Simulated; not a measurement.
Debugging a check of forces and pressure against finite differences of SiTe2 (distorted cell) (unnamed code through its Python package).

Run as a notebook:

In [1]:
```python
import warnings

import dft as az
import numpy as np

XC = "pbesol"
FILLING = "fixed"
CUTOFF = 540
KGRID = (4, 4, 2)
TOLERANCE = 1e-09
```

In [2]:
```python
VECTORS = np.array([
    [3.75493, -0.07626, -0.16185],
    [-1.94351, 3.36808, 0.15785],
    [-0.30147, 0.16545, 7.15926],
])
SITES = [
    ("Si", (0.99777, 0.99545, 0.99966)),
    ("Te", (0.34082, 0.66123, 0.77498)),
    ("Te", (0.66277, 0.33557, 0.22794)),
]
```

In [3]:
```python
def make_crystal(cell):
    crystal = az.Crystal(lattice=az.Lattice.of(cell))
    for symbol, position in SITES:
        crystal = crystal.atom(symbol, position)
    return crystal

warnings.simplefilter("ignore", az.DeckWarning)
```

In [4]:
```python
def solve(crystal):
    return (
        crystal.calculation()
        .functional(XC)
        .occupations(FILLING)
        .basis(CUTOFF, xc_grid=2)
        .kpoints(*KGRID)
        .scf(tolerance=TOLERANCE)
        .forces()
        .stress()
        .run(threads=1)
    ).report
```

In [5]:
```python
centre = solve(make_crystal(VECTORS))
start = make_crystal(VECTORS)
print(f"force on atom 2 along y: analytic {centre['forces_ev_ang'][2][1]:.4f} eV/A")
for h in (0.005, 0.02):
    shift = np.eye(3)[1] * h @ np.linalg.inv(VECTORS)
    plus, minus = (solve(start.move(2, to=np.array(SITES[2][1]) + sign * shift))["lagrangian_ev"] for sign in (1, -1))
    print(f"  step {h} A: numerical {-(plus - minus) / (2 * h):.4f} eV/A")
volume = abs(np.linalg.det(VECTORS))
larger, smaller = (solve(make_crystal(VECTORS * (1 + sign * 0.005) ** (1 / 3)))["lagrangian_ev"] for sign in (1, -1))
numerical = -(larger - smaller) / (0.01 * volume) * 160.21766
print(f"pressure: analytic {np.trace(centre['stress_gpa']) / 3:.3f}, numerical {numerical:.3f} GPa")
```
```text
RunWarning: iter 1: σ=0 fill of 18 bands saw a band overlap (occupied 7.7314 eV > unoccupied 7.0473 eV) — on an unconverged iterate often a transient of an unconverged empty band; one that stands at [...]
RunWarning: the bands overlap at the fill by count (18 filled at each k-point of a channel): the highest filled level, 7.757973 eV at k-index 0, stands 0.7093 eV over the lowest empty one, 7.048626 [...]
force on atom 2 along y: analytic -0.2135 eV/A
  step 0.005 A: numerical -0.2139 eV/A
  step 0.02 A: numerical -0.2175 eV/A
pressure: analytic -0.448, numerical -0.447 GPa
```

The session ran to its end, but the result can't be trusted. Why?

The fault: fixed occupations, though the bands overlap at this level of theory. Mended:

```diff
--- before
+++ after
@@
 XC = "pbesol"
-FILLING = "fixed"
+FILLING = "fermi_dirac"
+WIDTH_EV = 0.1
 CUTOFF = 540
@@
         .functional(XC)
-        .occupations(FILLING)
+        .occupations(FILLING, width=WIDTH_EV)
         .basis(CUTOFF, xc_grid=2)
```

Run as a notebook:

```python
import warnings

import dft as az
import numpy as np

XC = "pbesol"
FILLING = "fermi_dirac"
WIDTH_EV = 0.1
CUTOFF = 540
KGRID = (4, 4, 2)
TOLERANCE = 1e-09
```

```python
VECTORS = np.array([
    [3.75493, -0.07626, -0.16185],
    [-1.94351, 3.36808, 0.15785],
    [-0.30147, 0.16545, 7.15926],
])
SITES = [
    ("Si", (0.99777, 0.99545, 0.99966)),
    ("Te", (0.34082, 0.66123, 0.77498)),
    ("Te", (0.66277, 0.33557, 0.22794)),
]
```

```python
def make_crystal(cell):
    crystal = az.Crystal(lattice=az.Lattice.of(cell))
    for symbol, position in SITES:
        crystal = crystal.atom(symbol, position)
    return crystal

warnings.simplefilter("ignore", az.DeckWarning)
```

```python
def solve(crystal):
    return (
        crystal.calculation()
        .functional(XC)
        .occupations(FILLING, width=WIDTH_EV)
        .basis(CUTOFF, xc_grid=2)
        .kpoints(*KGRID)
        .scf(tolerance=TOLERANCE)
        .forces()
        .stress()
        .run(threads=1)
    ).report
```

```python
centre = solve(make_crystal(VECTORS))
start = make_crystal(VECTORS)
print(f"force on atom 2 along y: analytic {centre['forces_ev_ang'][2][1]:.4f} eV/A")
for h in (0.005, 0.02):
    shift = np.eye(3)[1] * h @ np.linalg.inv(VECTORS)
    plus, minus = (solve(start.move(2, to=np.array(SITES[2][1]) + sign * shift))["lagrangian_ev"] for sign in (1, -1))
    print(f"  step {h} A: numerical {-(plus - minus) / (2 * h):.4f} eV/A")
volume = abs(np.linalg.det(VECTORS))
larger, smaller = (solve(make_crystal(VECTORS * (1 + sign * 0.005) ** (1 / 3)))["lagrangian_ev"] for sign in (1, -1))
numerical = -(larger - smaller) / (0.01 * volume) * 160.21766
print(f"pressure: analytic {np.trace(centre['stress_gpa']) / 3:.3f}, numerical {numerical:.3f} GPa")
```

    force on atom 2 along y: analytic -0.1576 eV/A
      step 0.005 A: numerical -0.1577 eV/A
      step 0.02 A: numerical -0.1582 eV/A
    pressure: analytic -0.591, numerical -0.590 GPa

What to keep in mind:
- For a metal this k-point mesh is coarse: on a finer one energies can move by several to tens of meV an atom and pressures by half a GPa or more, differences at one mesh by less.
- The program warned that this SCF threshold is loose for forces or stresses.
- Pressure is positive in compression.
- The cell is a database structure, distorted on purpose.
- The central difference errs as the square of the step, so the shorter step is the fairer test; what remains comes from the finite grid and the SCF threshold.
- The script silences the warnings on its input, which a real study should read.
- Run time: 41 s on 1 thread of Arm Neoverse V1, on a shared host, peak memory 0.42 GiB.
